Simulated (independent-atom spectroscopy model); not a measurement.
# KMnP: photoelectron survey

Material: KMnP, density 2.963 g/cm³ (from a cell in the Crystallography Open Database). Peak areas are calculated for a homogeneous solid (computed cross sections, dipole angular factors, TPP-2M paths, tabulated binding energies of the elements, no chemical shifts). The TPP-2M gap parameter is set to 0, which shortens the paths if the solid is an insulator. The tabulated P 2p energy lies about 5 eV above that of elemental phosphorus, near the values of phosphates. Listed are full shells bound by more than 14 eV, with kinetic energy above 150 eV and area above 1 % of the strongest (a doublet is listed only if both partners pass the cuts on binding and kinetic energy, and then whole if its stronger partner passes 1 %); Auger lines and the 2s levels of N, O and F are left out, and shallow levels are bands in real solids.

Conditions: photon energy 1486.7 eV, 54.7° between source and analyser.

```csv
binding energy (eV),assignment,relative intensity
16.2,P 3s,1.9
18.3,K 3p,6.2
34.8,K 3s,4.9
47.2,Mn 3p,23.9
82.3,Mn 3s,11.2
135.3,P 2p3/2,12.7
136.2,P 2p1/2,6.5
189.3,P 2s,18.6
294.6,K 2p3/2,38.2
297.3,K 2p1/2,19.6
378.6,K 2s,32.0
638.7,Mn 2p3/2,100.0
649.9,Mn 2p1/2,51.3
769.1,Mn 2s,42.3
```
